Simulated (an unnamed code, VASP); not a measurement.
## GeSe in VASP and in the unnamed code

File INCAR:

```
ALGO     = Normal         # electronic algorithm
EDIFF    = 1E-6           # SCF threshold, eV
ENCUT    = 520            # plane-wave cutoff, eV
GGA      = PS             # functional
ISIF     = 2              # what is computed and relaxed
ISMEAR   = 0              # smearing method
LASPH    = T              # aspherical terms in the spheres
LCHARG   = T              # write CHGCAR
LELF     = T              # ELF
LREAL    = F              # projectors in reciprocal space
LVHAR    = T            
LWAVE    = F              # write WAVECAR
NBANDS   = 17             # bands
NELM     = 100            # most SCF steps
PREC     = Accurate       # precision mode
SIGMA    = 0.03           # smearing width, eV
```

KPOINTS

```
k-points
0
Gamma
  10 10 10
```

File POSCAR:

```
GeSe
1.0
    0.0000000000      2.8084536552      2.8505804600
    2.8084536552      0.0000000000      2.8505804600
    2.8084536552      2.8084536552      0.0000000000
Ge Se
1 1
Direct
    0.0000000000      0.0000000000      0.0000000000
    0.5000000000      0.5000000000      0.5000000000
```

Input for the unnamed code:

```yaml
crystal:
  lattice:
    - [0.0, 2.8084536552, 2.85058046]
    - [2.8084536552, 0.0, 2.85058046]
    - [2.8084536552, 2.8084536552, 0.0]
  atoms:
    - { symbol: Ge, position: [0.0, 0.0, 0.0] }
    - { symbol: Se, position: [0.5, 0.5, 0.5] }
basis:
  ecutwfc: 420
kpoints:
  mp_grid: { grid: [10, 10, 10] }
hamiltonian:
  xc: pbesol
scf:
  occupations: { method: gaussian, width: 0.03 }
output:
  forces: true
  stress: true
  eigenvalues: true
```

Change from the starting cell: strain +0.0150 x Voigt [0, 0, 1, 0, 0, 0], atoms carried along.

Alike in both runs: task single point; functional PBEsol; k mesh 10 × 10 × 10; occupations gaussian, width 0.03 eV; no spin polarisation.

```csv
,VASP,unnamed code
version,VASP 6.6.1,unnamed code
potentials or method,"VASP PAW PBE potentials, release 64 (Ge_d, Se)","scalar-relativistic, plane waves, PAW"
plane-wave cutoff (eV),520,420
valence electrons in the cell,20,30
```

|  | VASP | unnamed code | unnamed code less VASP |
| --- | --- | --- | --- |
| gap on the k mesh at the Fermi level (eV) | 0.16 | 0.16 | -0.003 |
| least direct gap on the mesh (eV) | 0.16 | 0.16 | -0.003 |
| pressure (GPa) | -2.5 | -2.7 | -0.16 |
| largest component of the traceless stress (GPa) | 1.43 | 1.42 | -0.004 |

The two sets of potentials don't hold the same shells in valence.

Caveats: the PAW data sets were made with another functional, which shifts forces and pressure a little (VASP). A k mesh can miss the band edges.

Run times:

|  | VASP | unnamed code |
| --- | --- | --- |
| wall time | not given | 5.3 s |
| run on | 1 core | 1 thread |
| processor | Intel Xeon Platinum 8488C (Sapphire Rapids) | not recorded |
| launch command | `mpirun -np 1 vasp_std > vasp.out` | `dft run input.yaml --threads 1 --pin off --max-ram 1228MiB --backend cpu --events-out ev --progress --plain --runs-dir out` |

Each run was timed once on a host shared with other jobs, which can slow it. A time includes anything else that the run computed. The unnamed code was a development build. These times show the scale of the cost.
